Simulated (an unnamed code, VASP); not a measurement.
# InAs in two plane-wave programs, part 3 of 3

Aim: how closely do two programs agree when they are given the same cell, functional and k mesh? The structure shown is the end of the unnamed-code relaxation below.

VASP 6.6.1 and the unnamed code.

So far: The starting structure; the unnamed code: relaxation, r2SCAN; VASP: single point, r2SCAN.

**3. VASP: single point, r2SCAN (continued)**

Level of this step: r2SCAN; plane waves and PAW (As, In_d) (VASP).

Numbers of over 12 decimals in the logs are rounded to 6 here.

OUTCAR, selected parts (step 3):

```text
ion  position               nearest neighbor table
   1  0.748  0.748  0.752-   2 2.63   2 2.63   2 2.64   2 2.64
   2  0.002  0.002  0.998-   1 2.63   1 2.63   1 2.64   1 2.64

  LATTYP: Found a body centered orthorhombic cell.
 ALAT       =     4.2329156278
 B/A-ratio  =     1.0209451076
 C/A-ratio  =     1.4581323694

 Subroutine GETGRP returns: Found  2 space group operations
 (whereof  2 operations were pure point group operations)

The static configuration has the point symmetry C_1h.

   k-points           NKPTS =   1728   k-points in BZ     NKDIM =   1728   number of bands    NBANDS=     15

   dimension x,y,z NGX =    36 NGY =   36 NGZ =   32
   dimension x,y,z NGXF=    72 NGYF=   72 NGZF=   64

   ENCUT  =  550.0 eV  40.42 Ry    6.36 a.u.   8.26  8.26  8.09*2*pi/ulx,y,z

   NELECT =      18.0000    total number of electrons

 k-points in reciprocal lattice and weights: Points of the shifted mesh
   0.04166667  0.04166667  0.04166667       0.001
   0.04166667  0.04166667  0.12500000       0.001
   0.04166667  0.04166667  0.20833333       0.001
   0.04166667  0.04166667  0.29166667       0.001
   0.04166667  0.04166667  0.37500000       0.001
   0.04166667  0.04166667  0.45833333       0.001
   0.04166667  0.04166667  0.54166667       0.001
   0.04166667  0.04166667  0.62500000       0.001
   0.04166667  0.04166667  0.70833333       0.001
[...]
0.95833333  0.95833333  0.87500000       0.001
   0.95833333  0.95833333  0.95833333       0.001

 average (electrostatic) potential at core
       1 -54.3403       2-102.3900

 E-fermi :   4.3515

 k-point     1 :       0.0417    0.0417    0.0417
  band No.  band energies     occupation
    ...
      5     -10.6079      2.00000
      6      -8.0810      2.00000
      7       3.5543      2.00000
      8       4.0001      2.00000
      9       4.0318      2.00000
     10       4.6713      0.00000
     11       8.2444      0.00000
     12       8.3771      0.00000
     13       8.4358      0.00000
     14      12.1773      0.00000
    ...

 k-point     2 :       0.0417    0.0417    0.1250
  band No.  band energies     occupation
    ...
      5     -10.6070      2.00000
      6      -7.9793      2.00000
      7       2.6720      2.00000
      8       3.7409      2.00000
      9       3.9579      2.00000
     10       5.3123      0.00000
     11       8.2757      0.00000
     12       8.3399      0.00000
     13       8.8215      0.00000
     14      12.7316      0.00000
    ...

 k-point     3 :       0.0417    0.0417    0.2083
  band No.  band energies     occupation
    ...
      5     -10.6055      2.00000
      6      -7.7399      2.00000
      7       1.4366      2.00000
      8       3.4615      2.00000
      9       3.7689      2.00000
     10       5.6695      0.00000
     11       8.5136      0.00000
     12       8.6428      0.00000
     13       9.3144      0.00000
     14      12.7750      0.00000
    ...

  Total        0.2949165      0.2949165      0.0127547      0.2893618     -0.0008309     -0.0008309
  in kB        8.3699222      8.3699222      0.3619854      8.2122760     -0.0235816     -0.0235814
  external PRESSURE =       5.7006099 kB  Pullay stress =       0.0000000 kB

  energy-cutoff  :      550.00
  volume of cell :       56.45
      direct lattice vectors                 reciprocal lattice vectors
    -0.031345645  3.024468990  3.086075647    -0.163622490  0.163622490  0.162018063
     3.024468990 -0.031345645  3.086075647     0.163622490 -0.163622490  0.162018063
     2.993123345  2.993123345  0.000000000     0.167049581  0.167049581 -0.162018063

 POSITION                                       TOTAL-FORCE (eV/Angst)
 -----------------------------------------------------------------------------------
      4.48965      4.48965      4.61864         0.000078      0.000078      0.000874
      2.99316      2.99316      0.01047        -0.000078     -0.000078     -0.000874
 -----------------------------------------------------------------------------------
    total drift:                               -0.000175     -0.000175      0.000952

  FREE ENERGIE OF THE ION-ELECTRON SYSTEM (eV)
  ---------------------------------------------------
  free  energy   TOTEN  =       -38.0568193341 eV

  energy  without entropy=      -38.0568193341  energy(sigma->0) =      -38.05681933

 total charge
# of ion       s       p       d       tot
------------------------------------------
    1        1.214   1.603   0.022   2.839
    2        0.835   0.742   9.889  11.466
--------------------------------------------------
tot          2.049   2.345   9.910  14.305

[... 3 further parts left out ...]
```

The run ends at a pressure of 0.57 GPa, with forces up to 8.8e-4 eV/Å.

**4. Side by side**

Known differences besides the potentials themselves: VASP keeps PBE cores, the unnamed code makes them for the functional; the data sets hold 28 valence electrons in the unnamed code (on its PAW soft_1 files) and 18 in VASP; the cutoff is 500 eV in the unnamed code and 550 eV in VASP; the unnamed code's pressure holds a Pulay correction, VASP's none. Total energies have different zeros and are not compared.

Both answers:

| quantity | unnamed code | VASP | difference |
| --- | --- | --- | --- |
| pressure (GPa) | 0.54 | 0.57 | -0.03 |
| gap on the k mesh (eV) | 0.639 | 0.639 | -0.001 |

A gap on the mesh is an upper bound, since the band edges may lie between its points.

**5. Summary of results**

| Property | Result |
| --- | --- |
| difference in gap on the k mesh (single point, r2SCAN) | -7.5e-4 eV |

**Reading.** The difference in gap on the k mesh is -7.5e-4 eV (single point, r2SCAN), within the 0.08 eV picked in this series as the mark of a large difference. The data sets hold unlike numbers of valence electrons (28 in the unnamed code and 18 in VASP), so part of the differences may come from the potentials. 1 further pair of this series is not shown here. Such differences can come from data sets, numerical settings and the points named under the comparisons, not from the functional's error against experiment.

What the underlying runs cost (r2SCAN, InAs, 2 atoms, k-mesh 12×12×12), on shared hosts:

| program | run | cutoff | hardware | wall time |
| --- | --- | --- | --- | --- |
| VASP | SCF | 550 eV | 2 MPI ranks of Intel Xeon Platinum 8488C (Sapphire Rapids) | not given |
| unnamed code | cell relaxation | 500 eV | 4 threads of AMD EPYC 9B45 (Zen 5) | 35 s |

[Lines on the potential files, build, host, timing and source positions are cut from VASP's logs without a mark.]

[Logs are printed without paths, hosts, clocks, repeated set-up lines and the standing remarks that a program may print on its own settings, such as how far it seeks lower states.]

[Hosts, paths, dates, database ids (printed as entryN), source tags and the programs' standing remarks are cut or masked in the printed files.]

[VASP runs that did not converge can be left out without a line of their own.]
